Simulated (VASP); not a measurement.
# Zn: X-ray absorption at a core edge

Zn, P6_3/mmc (no. 194), 64 atoms in the cell. LDA, X-ray absorption, supercell core hole; PAW potentials Zn_GW (LDA set).

Element with the hole: Zn; Shell: 1s; Electrons taken from the shell: 1; Excited electron: added to the valence; Approximation: final; Cell repeated: 4 × 4 × 2; k-point spacing (1/Å): 0.2.

## Input

INCAR:
```
GGA      = CA             # functional
PREC     = Normal         # precision mode
ENCUT    = 250            # plane-wave cutoff, eV
EDIFF    = 1E-5           # SCF threshold, eV
LREAL    = Auto         
LASPH    = T              # aspherical terms in the spheres
ALGO     = Normal         # electronic algorithm
NELM     = 120            # most SCF steps
LWAVE    = F              # write WAVECAR
LCHARG   = F              # write CHGCAR
ISMEAR   = 0              # smearing method
SIGMA    = 0.1            # smearing width, eV
ICORELEVEL= 2            
CLNT     = 1            
CLN      = 1            
CLL      = 0            
CLZ      = 1            
CH_LSPEC = T            
CH_SIGMA = 0.3          
CH_NEDOS = 2000         
CH_AMPLIFICATION= 640.0        
NBANDS   = 776            # bands
```

KPOINTS:
```
Automatic mesh
0
Gamma
  4 4 4
  0 0 0
```

POSCAR:
```
Zn
1.0
   10.6800000000      0.0000000000      0.0000000000
   -5.3400000000      9.2491513124      0.0000000000
    0.0000000000      0.0000000000      9.9320000000
Zn Zn
1 63
Direct
    0.1666666667      0.0833333333      0.3750000000
    0.1666666667      0.0833333333      0.8750000000
    0.1666666667      0.3333333333      0.3750000000
    0.1666666667      0.3333333333      0.8750000000
    0.1666666667      0.5833333333      0.3750000000
    0.1666666667      0.5833333333      0.8750000000
    0.1666666667      0.8333333333      0.3750000000
    0.1666666667      0.8333333333      0.8750000000
    0.4166666667      0.0833333333      0.3750000000
    0.4166666667      0.0833333333      0.8750000000
    0.4166666667      0.3333333333      0.3750000000
    0.4166666667      0.3333333333      0.8750000000
    0.4166666667      0.5833333333      0.3750000000
    0.4166666667      0.5833333333      0.8750000000
    0.4166666667      0.8333333333      0.3750000000
    0.4166666667      0.8333333333      0.8750000000
    0.6666666667      0.0833333333      0.3750000000
    0.6666666667      0.0833333333      0.8750000000
    0.6666666667      0.3333333333      0.3750000000
    0.6666666667      0.3333333333      0.8750000000
    0.6666666667      0.5833333333      0.3750000000
    0.6666666667      0.5833333333      0.8750000000
    0.6666666667      0.8333333333      0.3750000000
    0.6666666667      0.8333333333      0.8750000000
    0.9166666667      0.0833333333      0.3750000000
    0.9166666667      0.0833333333      0.8750000000
    0.9166666667      0.3333333333      0.3750000000
    0.9166666667      0.3333333333      0.8750000000
    0.9166666667      0.5833333333      0.3750000000
    0.9166666667      0.5833333333      0.8750000000
    0.9166666667      0.8333333333      0.3750000000
    0.9166666667      0.8333333333      0.8750000000
    0.0833333333      0.1666666667      0.1250000000
    0.0833333333      0.1666666667      0.6250000000
    0.0833333333      0.4166666667      0.1250000000
    0.0833333333      0.4166666667      0.6250000000
    0.0833333333      0.6666666667      0.1250000000
    0.0833333333      0.6666666667      0.6250000000
    0.0833333333      0.9166666667      0.1250000000
    0.0833333333      0.9166666667      0.6250000000
    0.3333333333      0.1666666667      0.1250000000
    0.3333333333      0.1666666667      0.6250000000
    0.3333333333      0.4166666667      0.1250000000
    0.3333333333      0.4166666667      0.6250000000
    0.3333333333      0.6666666667      0.1250000000
    0.3333333333      0.6666666667      0.6250000000
    0.3333333333      0.9166666667      0.1250000000
    0.3333333333      0.9166666667      0.6250000000
    0.5833333333      0.1666666667      0.1250000000
    0.5833333333      0.1666666667      0.6250000000
    0.5833333333      0.4166666667      0.1250000000
    0.5833333333      0.4166666667      0.6250000000
    0.5833333333      0.6666666667      0.1250000000
    0.5833333333      0.6666666667      0.6250000000
    0.5833333333      0.9166666667      0.1250000000
    0.5833333333      0.9166666667      0.6250000000
    0.8333333333      0.1666666667      0.1250000000
    0.8333333333      0.1666666667      0.6250000000
    0.8333333333      0.4166666667      0.1250000000
    0.8333333333      0.4166666667      0.6250000000
    0.8333333333      0.6666666667      0.1250000000
    0.8333333333      0.6666666667      0.6250000000
    0.8333333333      0.9166666667      0.1250000000
    0.8333333333      0.9166666667      0.6250000000
```

Commands:
```
cat potpaw_LDA.64/Zn_GW/POTCAR potpaw_LDA.64/Zn_GW/POTCAR > POTCAR
mpirun -np 4 vasp_std > vasp.out
```

## Result

- Onset on the program's own scale (eV): 9484.1
- Main peak above the onset (eV): 9.1

Peaks of the broadened spectrum:

| Above the onset (eV) | Height relative to the largest peak |
|---|---|
| 2.7 | 0.64 |
| 9.1 | 1.00 |
| 13.2 | 0.56 |
| 17.7 | 0.61 |

Spectrum, largest value 1:

| Energy from the onset (eV) | Intensity |
|---|---|
| -3 | 0.00 |
| -2 | 0.00 |
| -1 | 0.07 |
| 0 | 0.31 |
| 1 | 0.47 |
| 2 | 0.60 |
| 3 | 0.63 |
| 4 | 0.63 |
| 5 | 0.69 |
| 6 | 0.78 |
| 7 | 0.86 |
| 8 | 0.91 |
| 9 | 1.00 |
| 10 | 0.90 |
| 11 | 0.72 |
| 12 | 0.60 |
| 13 | 0.56 |
| 14 | 0.55 |
| 15 | 0.56 |
| 16 | 0.59 |
| 17 | 0.60 |
| 18 | 0.61 |
| 19 | 0.53 |
| 20 | 0.43 |

The onset is where the spectrum, broadened by 0.6 eV, first reaches half the height of its first peak; its absolute energy rests on the level of a frozen core, so only differences between like runs count.

Limits: Spectra are compared up to 20 eV above the onset. Runs with few bands end below that, which makes up most of their deviation; for a shorter range fewer bands do.

VASP 6.6.1 took 1346 s on 4 cores (Intel Xeon 6975P-C (Granite Rapids)), a shared host.
